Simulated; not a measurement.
HgS:

```
Hg S
1.0
     0.00000    2.79076    2.79076
     2.79076    0.00000    2.79076
     2.79076    2.79076    0.00000
Hg S
1 1
Direct
  0.00000 0.00000 0.00000
  0.50000 0.50000 0.50000
```

Measurements of this composition are mostly on another form, of space group No. 152.

Below is the output of the program for this cell. Logs are shortened: lines on timing, memory, paths and dates and some standing lists are left out, and cuts for length are marked.

```text
Warning: RAYON_NUM_THREADS=2 ignored (pool sized by the plan → 2); use --threads N
scf.n_extra_bands = 6 over 13 filled bands (N_el = 26.0): the run solves 19 bands
Engine: dft, aarch64-unknown-linux-gnu
Pseudopotentials: kind: nc
Pseudopotential: Hg, nc, valence charge 20, recommended cutoff 625.861883657724 eV (normal), Hg.nc.paw
Pseudopotential: S, nc, valence charge 6, recommended cutoff 544.22772491976 eV (normal), S.nc.paw
Functional definition: PBE
  parameter kappa = 0.804
  parameter beta = 0.06672455060314922
  exchange = pbe_x(kappa = kappa, mu = beta*pi^2/3)
  correlation = pbe_c(beta = beta)
Crystal: 2 atoms, lattice volume = 43.471 Å³
Basis set: ecut = 625.861883657724 eV, 1471 PW (Γ), exchange–correlation on 72×72×72 points (8 copies of the dense FFT grid, shifted against one another)
Bands: 19, of which v1, the nominal top of the filled ones, is band 13 counted from 1 (12 counted from 0)
Symmetry: 48 space group operations
Space group: Fm-3m (ITA 225), of the structure as read, at distance tolerance 3.5e-5 Å
k-points: 29 of 512
Non-local potential: Hg, projectors of the file, l = 0: 2, l = 1: 2, l = 2: 2, l = 3: 1
Non-local potential: S, projectors of the file, l = 0: 2, l = 1: 2, l = 2: 2
Initial density: superposition of atomic densities (chi_scale 0.1, normalization cell, long waves kept (reshape's long-wave potential 0.00 eV rms))
Initial wavefunctions: pseudopotential atomic-orbital guess
Functional: x = pbe(κ = 0.804, μ = 0.2195149727645171), c = pbe(β = 0.06672455060314922)
SCF iter   1: F=—  HF=-4746.135000 eV  |F-HF|=—  |Δ(HF+E_count)|=         —  Δρ=2.29e-2  dr2=2.13e-1  ethr=3.10e-3  ⟨swp⟩=6.5  Hψ=3053  notcnv=0  defer=1
preconditioner: auto → Kerker (q_TF=auto, 2.504 Å⁻¹)  [metal: Δε(μ)=0.073 eV  Ē_g=13.090 eV  σ=0.050 eV  W_gap=0.35  n_scr=14 (ndim 8)  ℏωp=23.9 eV  f_vac=0.001  D(μ)=1.17/eV (n_scr^D=8)]
SCF iter   2: F=—  HF=-4746.101724 eV  |F-HF|=—  |Δ(HF+E_count)|=   3.33e-2  Δρ=1.36e-2  dr2=7.41e-2  ethr=8.20e-4  ⟨swp⟩=1.5  Hψ=799  notcnv=0  defer=30
SCF iter   3: F=—  HF=-4746.089556 eV  |F-HF|=—  |Δ(HF+E_count)|=   1.22e-2  Δρ=1.95e-3  dr2=1.16e-3  ethr=2.85e-4  ⟨swp⟩=2.5  Hψ=721  notcnv=0  defer=44
SCF iter   4: F=—  HF=-4746.090280 eV  |F-HF|=—  |Δ(HF+E_count)|=   7.24e-4  Δρ=2.84e-4  dr2=3.55e-5  ethr=4.48e-6  ⟨swp⟩=2.2  Hψ=1011  notcnv=0  defer=44
SCF iter   5: F=—  HF=-4746.090300 eV  |F-HF|=—  |Δ(HF+E_count)|=   2.01e-5  Δρ=8.93e-5  dr2=2.64e-6  ethr=1.37e-7  ⟨swp⟩=2.5  Hψ=798  notcnv=0  defer=44
SCF iter   6: F=—  HF=-4746.090306 eV  |F-HF|=—  |Δ(HF+E_count)|=   6.54e-6  Δρ=2.44e-5  dr2=3.79e-7  ethr=1.02e-8  ⟨swp⟩=2.0  Hψ=770  notcnv=0  defer=44
SCF iter   7: F=-4746.090307 eV  HF=-4746.090307 eV  |F-HF|=2.38e-8  |Δ(HF+E_count)|=   5.37e-7  Δρ=6.61e-6  dr2=1.61e-8  ethr=3.85e-10  ⟨swp⟩=10.9  Hψ=2838  notcnv=0
SCF 1 converged in 7 iterations: F = -4746.090307 eV  dr2 = 1.61e-8
NSCF: frozen V_eff on 142 k-points
SCF converged after 7 iterations
Free energy (F): -4746.090307 eV
Harris-Foulkes:  -4746.090307 eV  (|F-HF|=2.38e-8)
Internal energy: -4746.081428 eV  (E = F + TS)
E sigma→0 (E₀):  -4746.085868 eV
Entropy (-TS):   -0.008879 eV (-4.439 meV/atom)
Fermi energy:    10.400665 eV
--- Per-component energies (eV) ---
  E_band       = -434.885010
  E_kinetic    = 1344.919968
  E_local      = -3449.167975  (includes V_loc(G=0)·N_el)
  E_nonlocal   = -169.801641
  E_hartree    = 1230.356751
  E_xc         = -786.439546
  E_vxc        = -621.547679  (∫ρ·V_xc dr)
  E_ewald      = -2915.948986
  E_smearing   = -0.008879  (= −TS)
  E_closure    = -0.000000  (closes the sum)
  Σ components = -4746.090307   (vs F -4746.090307, Δ=0.00e0)
--- Forces (eV/Å), atoms counted from 1 ---
  atom   1  Hg    -0.00000000     0.00000000     0.00000000
  atom   2  S      0.00000000    -0.00000000    -0.00000000
  max |Σ_I F_I| component: 7.23e-30 eV/Å
--- Stress (GPa, compression-positive) ---
       -0.741450      -0.000000       0.000000
        0.000000      -0.741450      -0.000000
       -0.000000      -0.000000      -0.741450
  P = ⅓ Tr σ = -0.7415 GPa (-7.415 kbar)
--- Band table (eV; the first three rows and the last of 29) ---
  k-point 0: bands = ["-103.9288", "-52.2385", "-52.2385", "-52.2385", "-2.7480", "4.2490", "4.2490", "4.2490", "4.2542", "4.2542", "9.1640", "9.1640", "9.1640", "9.5126", "19.9487", "19.9487", "19.9487", "21.1990", "21.3443"]
  k-point 1: bands = ["-103.9288", "-52.2389", "-52.2386", "-52.2386", "-2.6167", "4.1577", "4.1577", "4.2104", "4.2947", "4.2947", "7.6951", "9.3509", "9.3509", "11.0481", "18.3298", "19.2953", "19.2953", "20.7481", "20.7481"]
  k-point 2: bands = ["-103.9288", "-52.2395", "-52.2387", "-52.2387", "-2.2645", "3.9466", "3.9466", "4.0274", "4.4061", "4.4061", "6.4055", "9.8064", "9.8064", "12.5385", "16.4778", "17.7063", "17.7063", "20.8820", "21.1888"]
  k-point 28: bands = ["-103.9288", "-52.2398", "-52.2398", "-52.2394", "-1.6854", "3.8785", "4.1888", "4.1888", "4.6751", "5.0611", "6.8236", "7.1874", "7.1874", "12.5411", "16.7153", "17.7546", "17.7546", "22.7923", "22.7923"]
```

Problem. What input gives this log?

Solution. Band structure with PBE, no spin polarisation. The files as run (others can give the same):

input.yaml
```yaml
crystal:
  lattice:
    - [0.0, 2.790765, 2.790765]
    - [2.790765, 0.0, 2.790765]
    - [2.790765, 2.790765, 0.0]
  atoms:
    - { symbol: Hg, position: [0.0, 0.0, 0.0] }
    - { symbol: S, position: [0.5, 0.5, 0.5] }
hamiltonian:
  xc: pbe
  pseudopotentials: { kind: nc, source: spms }
kpoints:
  mp_grid: { grid: [8, 8, 8] }
  band_path:
    path:
      - [[0.0, 0.0, 0.0], [0.5, 0.0, 0.5], [0.5, 0.25, 0.75], [0.375, 0.375, 0.75], [0.0, 0.0, 0.0], [0.5, 0.5, 0.5], [0.625, 0.25, 0.625], [0.5, 0.25, 0.75], [0.5, 0.5, 0.5], [0.375, 0.375, 0.75]]
      - [[0.625, 0.25, 0.625], [0.5, 0.0, 0.5]]
    npoints: 14
scf:
  occupations: { method: fermi_dirac, width: 0.05 }
  n_extra_bands: 6
output:
  forces: true
  stress: true
  eigenvalues: true
  fatbands: false
```

Potentials or basis: SPMS NC.
The run is started by
```console
$ dft run input.yaml --threads 2 --pin off --max-ram 5120MiB --backend cpu --events-out ev --progress --plain --runs-dir out
```

Caveat: spin-orbit coupling is left out, which moves the levels of the heavy elements.

The PBE band structure behind this (2 atoms in its input) took 3.4 s on 2 threads of Arm Neoverse V1, with a peak memory of 0.33 GiB. The host was shared with other jobs. The program was a development build.
